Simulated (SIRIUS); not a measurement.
## TiS in SIRIUS: tuning threads

Input of the first run (threads 1); the others differ in this setting and in those tied to it:

Contents of sirius.json:

```json
{
  "control": {
    "processing_unit": "cpu",
    "std_evp_solver_name": "lapack",
    "gen_evp_solver_name": "lapack",
    "verbosity": 2,
    "print_forces": true,
    "ortho_rf": true,
    "use_second_variation": true,
    "rmt_max": 3.0,
    "num_bands_to_print": 22,
    "save_wf": true
  },
  "parameters": {
    "electronic_structure_method": "full_potential_lapwlo",
    "xc_functionals": ["XC_GGA_X_PBE", "XC_GGA_C_PBE"],
    "core_relativity": "dirac",
    "valence_relativity": "iora",
    "num_fv_states": 22,
    "smearing": "fermi_dirac",
    "smearing_width": 0.0018374661,
    "pw_cutoff": 20,
    "gk_cutoff": 3.74,
    "lmax_apw": 10,
    "lmax_rho": 8,
    "lmax_pot": 8,
    "num_mag_dims": 0,
    "auto_rmt": 0,
    "ngridk": [9, 9, 8],
    "shiftk": [0, 0, 0],
    "num_dft_iter": 100,
    "energy_tol": 1e-07,
    "density_tol": 1e-05,
    "use_symmetry": true
  },
  "settings": {"tol_ne": 1e-10},
  "iterative_solver": {"type": "exact"},
  "mixer": {"type": "anderson", "beta": 0.5, "max_history": 8},
  "unit_cell": {
    "lattice_vectors": [[6.1740579794, 0.0, 0.0], [-3.0870289898, 5.3468910546, 0.0], [0.0, 0.0, 6.0793663138]],
    "atom_types": ["S", "Ti"],
    "atom_files": {"S": "S.json", "Ti": "Ti.json"},
    "atoms": {"S": [[0.0, 0.0, 0.5]], "Ti": [[0.6666666667, 0.3333333333, 0.0]]}
  }
}
```

File S.json:

```json
{
  "name": "sulphur",
  "symbol": "S",
  "number": 16,
  "mass": 32.065,
  "rmin": 1e-06,
  "rmt": 2.25,
  "nrmt": 800,
  "rinf": 13.52,
  "core": "1s",
  "valence": [
    {"basis": [{"enu": 0.14, "dme": 0, "n": 0, "auto": 0}, {"enu": 0.14, "dme": 1, "n": 0, "auto": 0}]},
    {"l": 0, "n": 1, "basis": [{"enu": 0.1034, "dme": 0, "n": 0, "auto": 0}]},
    {"l": 1, "n": 2, "basis": [{"enu": 0.24, "dme": 0, "n": 0, "auto": 0}]},
    {"l": 2, "n": 3, "basis": [{"enu": 0.24, "dme": 0, "n": 0, "auto": 0}]},
    {"l": 3, "n": 4, "basis": [{"enu": 0.24, "dme": 0, "n": 0, "auto": 0}]}
  ],
  "lo": [
    {
      "l": 0,
      "basis": [{"enu": 0.1034, "dme": 0, "n": 0, "auto": 0}, {"enu": 0.1034, "dme": 1, "n": 0, "auto": 0}]
    },
    {
      "l": 0,
      "basis": [{"enu": 0.1034, "dme": 1, "n": 0, "auto": 0}, {"enu": 0.1034, "dme": 2, "n": 0, "auto": 0}]
    },
    {
      "l": 0,
      "basis": [{"enu": -7.2363, "dme": 0, "n": 2, "auto": 1}, {"enu": -7.2363, "dme": 1, "n": 2, "auto": 1}]
    },
    {
      "l": 0,
      "basis": [{"enu": 0.1034, "dme": 0, "n": 0, "auto": 0}, {"enu": 2.4738, "dme": 0, "n": 0, "auto": 0}]
    },
    {"l": 1, "basis": [{"enu": 0.24, "dme": 0, "n": 0, "auto": 0}, {"enu": 0.24, "dme": 1, "n": 0, "auto": 0}]},
    {
      "l": 1,
      "basis": [{"enu": -5.2482, "dme": 0, "n": 2, "auto": 1}, {"enu": -5.2482, "dme": 1, "n": 2, "auto": 1}]
    },
    {
      "l": 1,
      "basis": [{"enu": -5.2482, "dme": 1, "n": 2, "auto": 1}, {"enu": 0.24, "dme": 0, "n": 0, "auto": 0}]
    },
    {"l": 1, "basis": [{"enu": 0.24, "dme": 0, "n": 0, "auto": 0}, {"enu": 3.8746, "dme": 0, "n": 0, "auto": 0}]},
    {"l": 2, "basis": [{"enu": 0.24, "dme": 0, "n": 0, "auto": 0}, {"enu": 0.24, "dme": 1, "n": 0, "auto": 0}]},
    {"l": 2, "basis": [{"enu": 0.24, "dme": 1, "n": 0, "auto": 0}, {"enu": 0.24, "dme": 2, "n": 0, "auto": 0}]},
    {"l": 2, "basis": [{"enu": 0.24, "dme": 0, "n": 0, "auto": 0}, {"enu": 3.3215, "dme": 0, "n": 0, "auto": 0}]},
    {"l": 3, "basis": [{"enu": 0.24, "dme": 0, "n": 0, "auto": 0}, {"enu": 0.24, "dme": 1, "n": 0, "auto": 0}]}
  ],
  "free_atom": [... radial grid and density of the free atom, the start of the SCF ...]
}
```

Contents of Ti.json:

```json
{
  "name": "titanium",
  "symbol": "Ti",
  "number": 22,
  "mass": 47.867,
  "rmin": 1e-06,
  "rmt": 2.35,
  "nrmt": 800,
  "rinf": 17.51,
  "core": "1s2s2p",
  "valence": [
    {"basis": [{"enu": 0.14, "dme": 0, "n": 0, "auto": 0}, {"enu": 0.14, "dme": 1, "n": 0, "auto": 0}]},
    {"l": 0, "n": 1, "basis": [{"enu": 0.24, "dme": 0, "n": 0, "auto": 0}]},
    {"l": 1, "n": 2, "basis": [{"enu": 0.24, "dme": 0, "n": 0, "auto": 0}]},
    {"l": 2, "n": 3, "basis": [{"enu": 0.24, "dme": 0, "n": 0, "auto": 0}]},
    {"l": 3, "n": 4, "basis": [{"enu": 0.24, "dme": 0, "n": 0, "auto": 0}]}
  ],
  "lo": [
    {"l": 0, "basis": [{"enu": 0.24, "dme": 0, "n": 0, "auto": 0}, {"enu": 0.24, "dme": 1, "n": 0, "auto": 0}]},
    {
      "l": 0,
      "basis": [{"enu": -1.8803, "dme": 0, "n": 3, "auto": 1}, {"enu": -1.8803, "dme": 1, "n": 3, "auto": 1}]
    },
    {
      "l": 0,
      "basis": [{"enu": -1.8803, "dme": 1, "n": 3, "auto": 1}, {"enu": 0.24, "dme": 0, "n": 0, "auto": 0}]
    },
    {"l": 0, "basis": [{"enu": 0.24, "dme": 0, "n": 0, "auto": 0}, {"enu": 3.1372, "dme": 0, "n": 0, "auto": 0}]},
    {"l": 1, "basis": [{"enu": 0.24, "dme": 0, "n": 0, "auto": 0}, {"enu": 0.24, "dme": 1, "n": 0, "auto": 0}]},
    {
      "l": 1,
      "basis": [{"enu": -1.0203, "dme": 0, "n": 3, "auto": 1}, {"enu": -1.0203, "dme": 1, "n": 3, "auto": 1}]
    },
    {
      "l": 1,
      "basis": [{"enu": -1.0203, "dme": 1, "n": 3, "auto": 1}, {"enu": 0.24, "dme": 0, "n": 0, "auto": 0}]
    },
    {"l": 1, "basis": [{"enu": 0.24, "dme": 0, "n": 0, "auto": 0}, {"enu": 3.5718, "dme": 0, "n": 0, "auto": 0}]},
    {"l": 2, "basis": [{"enu": 0.24, "dme": 0, "n": 0, "auto": 0}, {"enu": 0.24, "dme": 1, "n": 0, "auto": 0}]},
    {"l": 2, "basis": [{"enu": 0.24, "dme": 1, "n": 0, "auto": 0}, {"enu": 0.24, "dme": 2, "n": 0, "auto": 0}]},
    {"l": 2, "basis": [{"enu": 0.24, "dme": 0, "n": 0, "auto": 0}, {"enu": 3.0648, "dme": 0, "n": 0, "auto": 0}]},
    {"l": 3, "basis": [{"enu": 0.24, "dme": 0, "n": 0, "auto": 0}, {"enu": 0.24, "dme": 1, "n": 0, "auto": 0}]},
    {"l": 3, "basis": [{"enu": 0.24, "dme": 0, "n": 0, "auto": 0}, {"enu": 3.3907, "dme": 0, "n": 0, "auto": 0}]}
  ],
  "free_atom": [... radial grid and density of the free atom, the start of the SCF ...]
}
```

Contents of sirius_start.json:

```json
{
  "control": {
    "processing_unit": "cpu",
    "std_evp_solver_name": "lapack",
    "gen_evp_solver_name": "lapack",
    "verbosity": 1,
    "print_forces": false,
    "ortho_rf": true,
    "use_second_variation": true,
    "rmt_max": 3.0,
    "num_bands_to_print": 22,
    "save_wf": false
  },
  "parameters": {
    "electronic_structure_method": "full_potential_lapwlo",
    "xc_functionals": ["XC_LDA_X", "XC_LDA_C_PW"],
    "core_relativity": "dirac",
    "valence_relativity": "iora",
    "num_fv_states": 22,
    "smearing": "fermi_dirac",
    "smearing_width": 0.0055123983,
    "pw_cutoff": 20,
    "gk_cutoff": 3.0,
    "lmax_apw": 10,
    "lmax_rho": 8,
    "lmax_pot": 8,
    "num_mag_dims": 0,
    "auto_rmt": 0,
    "ngridk": [4, 4, 3],
    "shiftk": [0, 0, 0],
    "num_dft_iter": 30,
    "energy_tol": 0.01,
    "density_tol": 0.05,
    "use_symmetry": true
  },
  "settings": {"tol_ne": 1e-10},
  "iterative_solver": {"type": "exact"},
  "mixer": {"type": "anderson", "beta": 0.5, "max_history": 8},
  "unit_cell": {
    "lattice_vectors": [[6.1740579794, 0.0, 0.0], [-3.0870289898, 5.3468910546, 0.0], [0.0, 0.0, 6.0793663138]],
    "atom_types": ["S", "Ti"],
    "atom_files": {"S": "S.json", "Ti": "Ti.json"},
    "atoms": {"S": [[0.0, 0.0, 0.5]], "Ti": [[0.6666666667, 0.3333333333, 0.0]]}
  }
}
```

Potentials or basis: all-electron FP-LAPW, apw+lo standard.

Launch:

```bash
$ OMP_NUM_THREADS=1 sirius.scf --input=sirius_start.json --output=start.json
$ OMP_NUM_THREADS=1 sirius.scf --input=sirius.json --output=output.json --task=1
```

The cell comes from a database or a generator and needn't be the stable form of this composition.

Hardware: Arm Neoverse N1.

```
threads  energy less the last converged row (meV/atom)  SCF cycles  wall time (s)  peak memory (GiB)
      1                                           0.00           7             70               0.45
      2                                           0.00           7             50               0.45
      4                                           0.00           7             42               0.45
      8                                           0.00           7             37               0.48
     16                                           0.00           7             36                0.5
     32                                           0.00           7             36               0.54
     56                                           0.00           7             41               0.56
```

Fastest here: 16 (36 s), level within noise with 4, 8, 32, 56; slowest of those that converged: 1 (70 s). These are single runs, one after another on one machine, so differences under about a fifth mean little.
